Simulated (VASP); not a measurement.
RbH, 4 atoms in the cell. Symmetry: Fm-3m, No. 225, cubic system. The conventional cell has a = 6.044 Å, b = 6.044 Å, c = 6.044 Å, α = 90.00°, β = 90.00°, γ = 90.00°. Around Rb (site symmetry m-3m) lie 6 H at 3.02 Å. Around H (site symmetry m-3m) lie 6 Rb at 3.02 Å. 

- Program: VASP 6.6.1
- Task: single point
- Functional: PBE
- Potentials or basis: VASP PAW PBE potentials, release 64 (Rb_sv, H)
- Cutoff: 520 eV
- k mesh: 6 × 6 × 4
- Occupations: gaussian, width 0.02 eV
- Spin: no spin polarisation
- Dipole correction: no
- Further INCAR settings: ALGO = Normal; EDIFF = 1e-06; NBANDS = 18

Potentials or basis: VASP PAW PBE potentials, release 64 (Rb_sv, H).

Launch:

```bash
$ cat potpaw_PBE.64/Rb_sv/POTCAR potpaw_PBE.64/H/POTCAR > POTCAR
$ mpirun -np 1 vasp_std > vasp.out
```

Hardware: 1 thread of Intel(R) Xeon(R) Platinum 8488C (Sapphire Rapids), on a shared host.

Q: How long does it take, and how much memory?

A: Wall time 43 s on 1 thread of Intel(R) Xeon(R) Platinum 8488C (Sapphire Rapids), with other jobs on the host, peak memory 0.22 GiB. Counts: scf iterations 14, k points 30.
